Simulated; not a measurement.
## Ni: the effect of functional

Ni:

```
CELL_PARAMETERS angstrom
0.00000 1.71409 1.71409
1.71409 0.00000 1.71409
1.71409 1.71409 0.00000
ATOMIC_POSITIONS crystal
Ni 0.00000 0.00000 0.00000
```

The cell isn't the ideal one: volume scaled by 0.96.

Alike in all runs:

- Program: an electronic-structure code
- Task: single point
- Potentials or basis: all-electron LAPW, scalar-relativistic
- Cutoff: 330 eV (chosen from the basis error)
- Basis error allowed: 0.001 eV/atom
- k mesh: 13 × 13 × 13
- Occupations: fermi-dirac, width 0.05 eV
- Spin: collinear spin, ferromagnetic start
- Starting moments: [1.0] μB

| functional | pressure (GPa) | moment (μB) |
| --- | --- | --- |
| LDA | -1.0 | 0.62 |
| PBEsol | ? | ? |
| r2SCAN | 9.9 | 0.68 |

Question: What does the run with functional PBEsol give?

Answer: Pressure 7.5 GPa; moment 0.63 μB.

Wall-clock times: LDA single point, 8.3 s; PBEsol single point, 8.8 s; r2SCAN single point, 21 s. They ran on 2 threads of Arm Neoverse V1. This isn't a like-for-like benchmark. The hosts were shared, and the program was a development build.
